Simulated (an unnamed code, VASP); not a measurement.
**One calculation of NiO, two programs**

File INCAR:

```
SYSTEM = NiO
ALGO = Normal
EDIFF = 1E-7
ENCUT = 520
GGA = PE
ISIF = 2
ISMEAR = 0
LASPH = .True.
LCHARG = .False.
LREAL = .False.
LWAVE = .False.
NBANDS = 15
NELM = 100
PREC = Accurate
SIGMA = 0.05
```

File KPOINTS:

```
k-points
0
Gamma
  14 14 14
  0 0 0
```

POSCAR

```
NiO
1.0
    0.0000000000      2.0796301279      2.0796301279
    2.0796301279      0.0000000000      2.0796301279
    2.0796301279      2.0796301279      0.0000000000
Ni O
1 1
Direct
    0.0000000000      0.0000000000      0.0000000000
    0.5000000000      0.5000000000      0.5000000000
```

Input for the unnamed code:

```yaml
crystal:
  lattice:
    - [0.0, 2.0796301279, 2.0796301279]
    - [2.0796301279, 0.0, 2.0796301279]
    - [2.0796301279, 2.0796301279, 0.0]
  atoms:
    - { symbol: Ni, position: [0.0, 0.0, 0.0] }
    - { symbol: O, position: [0.5, 0.5, 0.5] }
basis:
  ecutwfc: 420
  ecutrho_ratio: 4
kpoints:
  mp_grid: { grid: [14, 14, 14] }
hamiltonian:
  xc: pbe
scf:
  occupations: { method: gaussian, width: 0.05 }
output:
  forces: true
  stress: true
  eigenvalues: true
```

Alike in both runs: task single point; functional PBE; k mesh 14 × 14 × 14; occupations gaussian, width 0.05 eV; no spin polarisation.

|  | VASP | unnamed code |
| --- | --- | --- |
| version | VASP 6.6.1 | unnamed code |
| potentials or method | VASP PAW PBE potentials, release 64 (Ni, O) | scalar-relativistic, plane waves, PAW |
| plane-wave cutoff (eV) | 520 | 420 |
| valence electrons in the cell | 16 | 24 |

VASP gave:

* gap on the k mesh at the Fermi level (eV): none
* pressure (GPa): 0.1

Q: Which values does the unnamed code return?

A: gap on the k mesh at the Fermi level (eV): none; pressure (GPa): 0.0.

A gap of «none» marks a metal or a gap that the smearing closes. With one functional, cell and mesh, what is left measures potentials, basis and numerics. The two sets of potentials don't hold the same shells in valence.

Caveats: the run has no spin polarisation; semilocal functionals often make such compounds metallic where correlation or magnetic order opens a gap, which also shifts bond lengths. Spin polarisation is off, so any magnetic state and its effect on volume and gap are missing.

Cost of the runs:

- unnamed code: 0.99 s of wall time on 1 thread of an Intel Xeon 6975P-C (Granite Rapids), started by `dft run input.yaml --threads 1 --pin off --max-ram 2560MiB --backend cpu --events-out ev --progress --plain --runs-dir out`.

Each run was timed once on a shared host, so it is rough. A time includes anything else that the run computed. The unnamed code was a development build.
